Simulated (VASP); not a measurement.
A run of VASP 6.6.1 is set up as follows.

run.py

```python
from ase import Atoms
from ase.calculators.vasp import Vasp
from ase.dft.bandgap import bandgap

atoms = Atoms(
    ['Pt', 'Pt', 'Pt', 'Sn'],
    cell=[[4.0, 0.0, 0.0], [0.0, 4.0, 0.0], [0.0, 0.0, 4.0]],
    scaled_positions=[[0.5, 0.5, 0.0], [0.5, 0.0, 0.5], [0.0, 0.5, 0.5], [0.0, 0.0, 0.0]],
    pbc=True,
)
calc = Vasp(
    directory='calc',
    xc='blyp',
    pp='PBE',
    setups='gw',
    prec='Accurate',
    encut=600,
    ediff=1e-06,
    ismear=1,
    sigma=0.2,
    lreal=False,
    lasph=True,
    nelm=60,
    algo='Normal',
    isif=2,
    lwave=False,
    lcharg=False,
    ivdw=12,
    vdw_s6=1.0,
    vdw_s8=2.6996,
    vdw_a1=0.4298,
    vdw_a2=4.2359,
    kpts=[7, 7, 7],
    gamma=True,
    nbands=42,
)
atoms.calc = calc

print('energy (eV):', atoms.get_potential_energy())
print('free energy (eV):', atoms.get_potential_energy(force_consistent=True))
print('forces (eV/A):')
print(atoms.get_forces())
print('stress (eV/A^3, Voigt):', atoms.get_stress())
print('Fermi level (eV):', calc.get_fermi_level())
gap, top, bottom = bandgap(calc)
print('band gap (eV):', gap, 'from (spin, k, band)', top, 'to', bottom)
```

Potentials or basis: VASP PAW PBE potentials, release 64 (Pt_sv_GW, Sn_d_GW).

The run is started by

```console
$ python run.py
```

(1) What does it give for the band gap on the k mesh?

(2) Estimate the dispersion energy per atom.

(3) Estimate the pressure.

Answers

(1) none (metal or under the smearing width).

(2) -1.675 eV.

(3) 5.4 GPa.

Caveat: the PAW data sets were made with another functional, which shifts forces and pressure a little; pairwise dispersion overbinds metals, which lowers pressure and volume.

Cost: the BLYP+D3(BJ) single point behind this (4 atoms in its input) needed 66 s on one MPI rank of Intel Xeon 6975P-C (Granite Rapids). The host was shared with other jobs.
